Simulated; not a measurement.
**Te₂Pd: a prediction, then the measurements**

Theory: DFT PBE+D3(BJ), scalar-relativistic, plane waves, PAW.

Plane waves to 420 eV, a k mesh through Γ of 12×12×8 on the computed 3-atom cell and Gaussian smearing (0.10 eV); no spin polarisation.

Relaxed structure, symmetry kept:

```cif
data_structure
_symmetry_space_group_name_H-M 'P 1'
_symmetry_Int_Tables_number 1
_cell_length_a 4.0477
_cell_length_b 4.0477
_cell_length_c 5.0472
_cell_angle_alpha 90.000
_cell_angle_beta 90.000
_cell_angle_gamma 120.000
_cell_volume 71.62
loop_
_atom_site_label
_atom_site_type_symbol
_atom_site_fract_x
_atom_site_fract_y
_atom_site_fract_z
_atom_site_occupancy
Te1 Te 0.33333 0.66667 0.27227 1
Te2 Te 0.66667 0.33333 0.72773 1
Pd1 Pd 0.00000 0.00000 0.00000 1
```

```json
{
 "Space group": "P-3m1 (No. 164)",
 "Volume per atom": "23.87 Å³",
 "Kohn–Sham band gap": "none (metal)",
 "Density of states at the Fermi level": "1.43 states/eV per cell",
 "Löwdin character within 0.5 eV of the Fermi level": "Te 5p 70 %, Pd 4d 21 %, unprojected 5 %",
 "Bader charges (e)": "Te (2 in the cell) 0.12, Pd (1 in the cell) -0.23"
}
```

Spin-orbit coupling is left out, which matters for the bands of heavy elements.

**The experiment to reproduce.**

From “Electronic transport properties of intermediately coupled superconductors: PdTe2 and Cu0.04PdTe2”, 2017, arxiv:1704.07194, for a powder of Te2Pd at 300 K: lattice constant a 4.0368 Å; lattice constant c 5.1319 Å.

A measured lattice constant a of Te2Pd is 4.0368 Å (300 K; powder; the paper above); the calculated 4.048 Å misses it by +0.3 %. 2 values of this kind are on record in papers (4.0368 to 4.037 Å); this one was drawn at random among those near their median. A measured lattice constant c of Te2Pd is 5.1319 Å (300 K; powder; the paper above); the calculated 5.047 Å misses it by -1.7 %. The calculation is for 0 K without zero-point motion.

Cost: 1 run of about 0.61 core-minutes, on AMD EPYC 9R45 (Zen 5) (shared hosts).